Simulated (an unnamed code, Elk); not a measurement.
Deep levels in AgPt$_{3}$

```
Ag Pt
1.0
     4.00684    0.00000    0.00000
     0.00000    4.00684    0.00000
     0.00000    0.00000    4.00684
Ag Pt
1 3
Direct
  0.00000 0.00000 0.00000
  0.00000 0.50000 0.50000
  0.50000 0.50000 0.00000
  0.50000 0.00000 0.50000
```

Atoms are numbered in the order listed.

Structure from Materials Project entry mp-30353 (possibly hypothetical), not relaxed further.

Spin polarisation is left out, and whether a magnetic state lies lower isn't shown here.

These are results of DFT, PBE, all-electron APW+lo, Dirac cores, scalar-relativistic bands (Elk 11.2.3 with local patches), not measurements.

Sampling and basis: a Γ-centred 8×8×8 k mesh, Fermi–Dirac smearing of 0.0816 eV, R·Kmax = 8 on the mean sphere radius, lmax = 10, no spin polarisation; the unnamed code's LAPW agrees with Elk's plain run of this crystal in finding no gap (where the two part, Elk's levels and gaps are left out).

Levels are Kohn–Sham eigenvalues in eV below the Fermi level. Cores are solved by the Dirac equation on point nuclei, without Breit or QED terms; the bands are scalar-relativistic. These are initial-state values: measured binding energies are usually larger (except deep s levels of the heaviest atoms), while splittings and shifts carry over better.

Ag1 (sphere radius 2.29 bohr, 45.24 e inside): 1s 25312.8, 2s 3723.4, 2p1/2 3459.8, 2p3/2 3284.4, 3s 679.96, 3p1/2 575.13, 3p3/2 544.19, 3d3/2 358.68, 3d5/2 352.44
Pt2 (sphere radius 2.47 bohr, 76.31 e inside): 1s 78312.6, 2s 13744.3, 2p1/2 13171.0, 2p3/2 11441.7, 3s 3225.8, 3p1/2 2968.9, 3p3/2 2588.7, 3d3/2 2161.9, 3d5/2 2080.0, 4s 690.57, 4p1/2 581.64, 4p3/2 491.10, 4d3/2 312.94, 4d5/2 296.10, 5s 98.03

Q: What are the spin–orbit splittings of the core shells of Ag1?

A: 2p 175.4 eV, 3p 30.9 eV, 3d 6.2 eV.

Wall times with 4 atoms in the input: unnamed code, 3.1 min on one thread (processor not recorded). The unnamed code was a development build.
